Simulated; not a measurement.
Two runs on NbIr

The geometry is COD entry 2310164, unchecked; take it as a test cell. The listed cell was then made from it by scaling, straining or moving an atom.

First run: DFT, PBE, PAW with the program's default frozen-core files, scalar-relativistic.

Command: `dft run input.yaml --threads 1 --pin off --max-ram 2048MiB --backend cpu --events-out ev --progress --plain --runs-dir out` The run took 30 s on 1 thread of Arm Neoverse V1, with other jobs on the host, peak memory 0.65 GiB.

```yaml
crystal:
  lattice:
    - [2.848, 0.0, 0.0]
    - [0.0, 2.848, 0.0]
    - [0.0, 0.0, 3.863]
  atoms:
    - { symbol: Nb, position: [0.5, 0.5, 0.5] }
    - { symbol: Ir, position: [0.0405442416, 0.0405442416, 0.0298912762] }
kpoints:
  mp_grid: { grid: [14, 14, 11] }
scf:
  occupations: { method: fermi_dirac, width: 0.08 }
hamiltonian:
  xc: pbe
  pseudopotentials: { kind: paw }
output:
  forces: true
  stress: true
  eigenvalues: true
  efg: { contact_densities: true }
```

Result: converged; pressure 10.15 GPa; largest force 1.581 eV/Å; no gap on the k mesh; 6 SCF iterations.

Spin–orbit coupling is left out, though it moves levels of the heavy atoms by tenths of an eV or more.

The input is then changed:

```diff
@@ -8,5 +8,5 @@
     - { symbol: Ir, position: [0.0405442416, 0.0405442416, 0.0298912762] }
 kpoints:
-  mp_grid: { grid: [14, 14, 11] }
+  mp_grid: { grid: [14, 14, 11], shift: [0.5, 0.5, 0.5] }
 scf:
   occupations: { method: fermi_dirac, width: 0.08 }
@@ -19,3 +19,5 @@
   eigenvalues: true
   efg: { contact_densities: true }
+basis:
+  ecutwfc: "600 eV"
```

(1) Predict the outcome of the changed run.

Answers

(1) It converged; energy at zero smearing -0.2 meV/atom from the first run; pressure 10.18 GPa; largest force 1.552 eV/Å; no gap on the k mesh; 6 SCF iterations.
